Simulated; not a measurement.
Calculated with an electronic-structure code: K₂WO₄, relaxation

Launch command:

```bash
dft run input.yaml --threads 2 --pin off --max-ram 3584MiB --backend cpu --events-out ev --progress --plain --runs-dir out
```

input.yaml:

```yaml
crystal:
  lattice:
    - [0.0, 6.19787, 0.0]
    - [6.289239, -3.098935, 0.0]
    - [3.359682, 0.0, -6.9006]
  atoms:
    - { symbol: O, position: [0.336, 0.672, 0.623] }
    - { symbol: O, position: [0.664, 0.328, 0.377] }
    - { symbol: W, position: [0.1755, 0.351, 0.7725] }
    - { symbol: W, position: [0.8245, 0.649, 0.2275] }
    - { symbol: O, position: [0.084, 0.168, 0.649] }
    - { symbol: O, position: [0.916, 0.832, 0.351] }
    - { symbol: O, position: [0.38, 0.282, 0.926] }
    - { symbol: O, position: [0.098, 0.718, 0.074] }
    - { symbol: O, position: [0.62, 0.718, 0.074] }
    - { symbol: O, position: [0.902, 0.282, 0.926] }
    - { symbol: K, position: [0.846, 0.692, 0.741] }
    - { symbol: K, position: [0.154, 0.308, 0.259] }
    - { symbol: K, position: [0.51, 0.02, 0.765] }
    - { symbol: K, position: [0.49, 0.98, 0.235] }
  symmetry: { tolerance: 0.0003 }
kpoints:
  mp_grid: { grid: [4, 4, 3], shift: [0, 0, 0] }
magnetization:
  spin_polarized: false
scf:
  occupations: { method: fermi_dirac }
  lower_state_search: "off"
hamiltonian:
  pseudopotentials: { kind: paw }
  xc: pbe
basis:
  ecutwfc: 420
  fft_grid_basis: typed
relax:
  max_steps: 80
  cell: { p_target: 0.0 }
output:
  forces: true
  stress: true
  eigenvalues: true
  populations: true
  elf: true
  write_potential: true
  volumetric_format: npy
  dos:
    e_range: [-12, 8]
    de: 0.05
    projected: { site_lists: { K: [K], O: [O], W: [W] } }
  bader: false
checkpoint:
  read: saved_state
```

Origin of the cell: a database entry, scaled a little.

The smearing width isn't typed, so it takes its default of 0.1 eV.

The saved state is a converged single point of the same cell.

Steps («new basis» is an SCF on plane waves selected anew at the same cell):

```csv
step,ΔF (meV/atom),max force component (eV/Å),P (GPa),volume (Å³),SCF iterations,step was
1,0.0,1.709,-2.21,268.98,7,accepted
2,-6.9,1.391,-0.22,272.76,9,accepted
3,-14.7,0.225,-0.21,270.97,7,accepted
4,-15.1,0.036,0.00,270.30,7,accepted
5,-15.1,0.017,0.00,270.30,7,accepted
6,-15.1,0.002,0.00,270.27,5,accepted
7,-15.4,0.002,0.02,270.27,7,new basis
8,-15.3,0.008,0.00,270.54,7,accepted
9,-15.4,0.008,0.00,270.54,4,new basis
```

The starting structure.

Space group C2/m (No. 12); the run's cell has a = 6.198 Å, b = 7.011 Å, c = 7.675 Å, α = 66.88°, β = 90.00°, γ = 116.23°. Shortest distances: O–W 1.78 Å, K–O 2.73 Å, O–O 2.93 Å, K–K 3.50 Å.

The relaxed structure.

Space group C2/m (No. 12); the run's cell has a = 6.255 Å, b = 7.011 Å, c = 7.682 Å, α = 66.74°, β = 90.00°, γ = 116.50°. Shortest distances: O–W 1.79 Å, K–O 2.70 Å, O–O 2.90 Å, K–K 3.49 Å, K–W 3.58 Å.

```yaml
crystal:
  lattice:
    - [0.00000, 6.25536, 0.00000]
    - [6.27415, -3.12768, -0.01740]
    - [3.37072, 0.00000, -6.90254]
  atoms:
    - { symbol: O, position: [0.33416, 0.66832, 0.61542] }
    - { symbol: O, position: [0.66584, 0.33168, 0.38458] }
    - { symbol: W, position: [0.17727, 0.35455, 0.77109] }
    - { symbol: W, position: [0.82273, 0.64545, 0.22891] }
    - { symbol: O, position: [0.09135, 0.18270, 0.63597] }
    - { symbol: O, position: [0.90865, 0.81730, 0.36403] }
    - { symbol: O, position: [0.37783, 0.28678, 0.92064] }
    - { symbol: O, position: [0.09105, 0.71322, 0.07936] }
    - { symbol: O, position: [0.62217, 0.71322, 0.07936] }
    - { symbol: O, position: [0.90895, 0.28678, 0.92064] }
    - { symbol: K, position: [0.84439, 0.68877, 0.74884] }
    - { symbol: K, position: [0.15561, 0.31123, 0.25116] }
    - { symbol: K, position: [0.50889, 0.01779, 0.76664] }
    - { symbol: K, position: [0.49111, 0.98221, 0.23336] }
```

* Free energy lowered by: 15.4 meV/atom
* Volume change: 0.58 %
* Final pressure: 0.00 GPa
* Relaxation steps listed: 9
* Formation energy (elements under the same functional, gases as molecules, uncorrected): -2.223 eV/atom
* Gap on the mesh: 4.56 eV

Caveats: no spin-orbit coupling, though heavy elements are present; the relaxation held the start's symmetry, so the end may be a saddle point.

The run took 110 s of wall time on 2 CPU thread(s) of a shared host, from a saved density.
